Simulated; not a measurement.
**KRb₂InF₆, a database entry at a rescaled volume**

```
CELL_PARAMETERS angstrom
0.00000 4.58493 4.58493
4.58493 0.00000 4.58493
4.58493 4.58493 0.00000
ATOMIC_POSITIONS crystal
In 0.00000 0.00000 0.00000
K 0.50000 0.50000 0.50000
Rb 0.25000 0.25000 0.25000
Rb 0.75000 0.75000 0.75000
F 0.22800 0.22800 0.77200
F 0.77200 0.77200 0.22800
F 0.77200 0.22800 0.22800
F 0.22800 0.77200 0.77200
F 0.22800 0.77200 0.22800
F 0.77200 0.22800 0.77200
```

Method: PBE, no spin polarisation; PAW, plane waves to 420 eV, 5×5×5 Γ-centred mesh, fermi-dirac occupations (width 0.1 eV), atoms fixed.

Electronic structure: The gap is 5.45 eV, indirect (the least direct gap found is 5.51 eV). A semilocal functional usually gives too small a gap.
Stress: The pressure is 1.5 GPa (compression positive), so with the atoms held at these fractions the cell would first expand.
Formation energy: -2.72 eV an atom against the elements' usual phases (free molecules for gases, crystals otherwise, with no correction for O₂ or N₂), so it is bound against them; other compounds may still compete. Relaxing would lower it.
Charges: Bader charges in e: K +0.87, Rb +0.91, In +2.07, F -0.79. In the mean In gives up most and F takes most.

Origin: a database entry at a rescaled volume.

Timing: the run behind this (10 atoms in its input) needed 70 s of wall time on one thread (processor not recorded). The program was a development build.
